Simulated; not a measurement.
The system is ZrS.

```
Zr S
1.0
     0.00000    2.62500    2.62500
     2.62500    0.00000    2.62500
     2.62500    2.62500    0.00000
Zr S
1 1
Direct
  0.00000 0.00000 0.00000
  0.50000 0.50000 0.50000
```

- Program: an electronic-structure code
- Task: relaxation of cell and atoms
- Functional: RPBE
- Dispersion: D3(BJ)
- Potentials or basis: all-electron LAPW, scalar-relativistic
- Basis error allowed: 0.001 eV/atom
- k mesh: 9 × 9 × 9
- Occupations: fermi-dirac, width 0.05 eV
- Spin: no spin polarisation

At the start: volume 18.09 Å³/atom.

Where does the relaxation end?

Over 6 steps the energy falls by 346.6 meV/atom and the volume is 14.80 Å³/atom (-18.2 %); space group Fm-3m (No. 225, to 0.05 Å).

The path:
```
step  energy change (eV)  largest force (eV/Å)  volume (Å³)
   1              0.0000                0.0000        36.18
   2             -0.6434                0.0000        31.14
   3             -0.6835                0.0000        28.96
   4             -0.6933                0.0000        29.62
   5             -0.6933                0.0000        29.60
   6             -0.6933                0.0000        29.60
```

Final structure:
```xyz
2
Lattice="0.0000 2.4551 2.4551 2.4551 0.0000 2.4551 2.4551 2.4551 0.0000" Properties=species:S:1:pos:R:3 pbc="T T T"
Zr    0.0000    0.0000    0.0000
S     2.4551    2.4551    2.4551
```

Caveat: the volume moved by over 15 %; the volume moved by -18 % from the deposited cell, more than functionals usually miss.

The RPBE+D3(BJ) cell relaxation behind this (2 atoms in its input) took 21 s of wall time on one thread of Arm Neoverse V2, with a peak memory of 0.27 GiB. Command: `dft run input.yaml --threads 1 --pin off --max-ram 3072MiB --backend cpu --events-out ev --progress --plain --runs-dir out`. The host was shared with other jobs. The program was a development build.
